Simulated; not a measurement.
# SrSnO3: the cost of one run

Program: an electronic-structure code. Level of theory: DFT PBE, scalar-relativistic, plane waves, PAW. These are calculated values, not measurements.

## Step 1: The structure to begin with

The structure is cubic, space group Pm-3m (No. 221). The conventional cell has a = 4.025 Å, b = 4.025 Å, c = 4.025 Å, α = 90.00°, β = 90.00°, γ = 90.00°. Sr (site symmetry m-3m) is surrounded by 12 O at 2.85 Å. Sn (site symmetry m-3m) has 6 O at 2.01 Å as nearest neighbours. O (site symmetry 4/mmm) has 2 Sn at 2.01 Å and 4 Sr at 2.85 Å as nearest neighbours.

Structure file:

```cif
data_structure
_symmetry_space_group_name_H-M 'Pm-3m'
_symmetry_Int_Tables_number 221
_cell_length_a 4.0254
_cell_length_b 4.0254
_cell_length_c 4.0254
_cell_angle_alpha 90.000
_cell_angle_beta 90.000
_cell_angle_gamma 90.000
_cell_volume 65.23
loop_
_atom_site_label
_atom_site_type_symbol
_atom_site_symmetry_multiplicity
_atom_site_Wyckoff_symbol
_atom_site_fract_x
_atom_site_fract_y
_atom_site_fract_z
_atom_site_occupancy
Sr1 Sr 1 b 0.50000 0.50000 0.50000 1
Sn1 Sn 1 a 0.00000 0.00000 0.00000 1
O1 O 3 d 0.50000 0.00000 0.00000 1
```

Source of the structure: the Crystallography Open Database.

## Step 2: A first look at the start

The input, input.yaml:

```yaml
crystal:
  lattice:
    - [4.0254, 0.0, 0.0]
    - [0.0, 4.0254, 0.0]
    - [0.0, 0.0, 4.0254]
  atoms:
    - { symbol: Sr, position: [0.5, 0.5, 0.5] }
    - { symbol: Sn, position: [0.0, 0.0, 0.0] }
    - { symbol: O, position: [0.5, 0.0, 0.0] }
    - { symbol: O, position: [0.0, 0.5, 0.0] }
    - { symbol: O, position: [0.0, 0.0, 0.5] }
basis:
  ecutwfc: 420
kpoints:
  mp_grid: { grid: [4, 4, 4] }
hamiltonian:
  xc: pbe
scf:
  occupations: { method: gaussian, width: 0.1 }
output:
  forces: true
  stress: true
  eigenvalues: true
```

What time and memory should one allow on 1 thread of an Arm CPU, shared host?

About 1.4 s, with a peak of 0.3 GiB.
